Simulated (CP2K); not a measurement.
Mo:

```xyz
1
Lattice="2.7432 0.0000 0.0000 -0.9144 2.5863 0.0000 -0.9144 -1.2932 2.2398" Properties=species:S:1:pos:R:3 pbc="T T T"
Mo    0.0000    0.0000    0.0000
```

```yaml
Program: CP2K 2026.2
Task: relaxation of cell and atoms
Functional: LDA
Potentials_or_basis: POTENTIAL_UZH Mo GTH-PBE-q14; TZVP-MOLOPT-PBE-GTH basis
Density_cutoff: 9184 eV
k_mesh: 9 × 9 × 9
Occupations: fermi-dirac, width 0.05 eV
Spin: no spin polarisation
```

At the start: pressure -10.9 GPa; volume 15.89 Å³/atom.

Question: How do energy, volume and symmetry change on relaxing?

Answer: Over 5 steps the energy falls by 21.0 meV/atom and the volume is 15.27 Å³/atom (-3.9 %); space group Im-3m (No. 229, to 0.05 Å).

Step by step:
| step | energy change (eV) | largest force (eV/Å) | volume (Å³) |
| --- | --- | --- | --- |
| 1 | 0.0000 | 0.0000 | 15.89 |
| 2 | -0.0054 | 0.0000 | 15.81 |
| 3 | -0.0208 | 0.0000 | 15.23 |
| 4 | -0.0210 | 0.0000 | 15.27 |
| 5 | -0.0210 | 0.0000 | 15.27 |

Final structure:
```xyz
1
Lattice="2.7134 0.0000 0.0000 -0.9144 2.5547 0.0000 -0.9144 -1.2931 2.2033" Properties=species:S:1:pos:R:3 pbc="T T T"
Mo    0.0000    0.0000    0.0000
```

Caveat: the potentials were made for another functional, which shifts forces and pressure; the basis of atomic orbitals isn't converged, which shifts pressures, moduli and gaps; the run breaks the cell's symmetry a little.

Cost: the LDA cell relaxation behind this took 4 min (wall time) on one thread of Arm Neoverse V2. The command was `OMP_NUM_THREADS=1 cp2k.psmp -i mo_vcrelax.inp -o mo_vcrelax.out`. The host was shared with other jobs, which can slow a run.
